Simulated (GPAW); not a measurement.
Crystal: TaW.

```xyz
2
Lattice="1.6141 -2.3070 0.0000 1.6141 2.3070 0.0000 0.0000 0.0000 4.5214" Properties=species:S:1:pos:R:3 pbc="T T T"
W     1.6141    0.0000    2.2607
Ta    0.0000    0.0000    0.0000
```

The cell comes from a database or a generator and needn't be the stable form of this composition.

| Quantity | Value |
| --- | --- |
| Program | GPAW 26.7.0 |
| Task | relaxation of cell and atoms |
| Functional | PBEsol |
| Potentials or basis | PAW data sets generated in the run's folder for this functional |
| Cutoff | 600 eV |
| Basis | pw |
| k mesh | 7 × 7 × 5 |
| Occupations | fermi-dirac, width 0.05 eV |
| Spin | no spin polarisation |

At the start: pressure -4.7 GPa; volume 16.84 Å³/atom.

Question: Where does the relaxation end?

Answer: Over 5 steps the energy falls by 5.1 meV/atom and the volume is 16.52 Å³/atom (-1.9 %); space group Cmmm (No. 65, to 0.05 Å).

The path:
| step | energy change (eV) | largest force (eV/Å) | pressure (GPa) | volume (Å³) |
| --- | --- | --- | --- | --- |
| 1 | 0.0000 | 0.0000 | -4.72 | 33.67 |
| 2 | -0.0076 | 0.0000 | -2.04 | 33.32 |
| 3 | -0.0095 | 0.0000 | 0.11 | 33.04 |
| 4 | -0.0096 | 0.0000 | 0.15 | 33.04 |
| 5 | -0.0101 | 0.0000 | 0.06 | 33.04 |

Final structure:
```
W Ta
1.0
     1.59802   -2.28523    0.00000
     1.59802    2.28523    0.00000
     0.00000    0.00000    4.52402
W Ta
1 1
Direct
  0.50000 0.50000 0.50000
  0.00000 0.00000 0.00000
```

Caveat: the real-space grid changes only in steps as the cell moves.

Time and hardware: the PBEsol cell relaxation behind this (2 atoms in its input) took 52 s (wall time) on one thread of Intel Xeon 6975P-C (Granite Rapids). The host was shared with other jobs, which can slow a run.
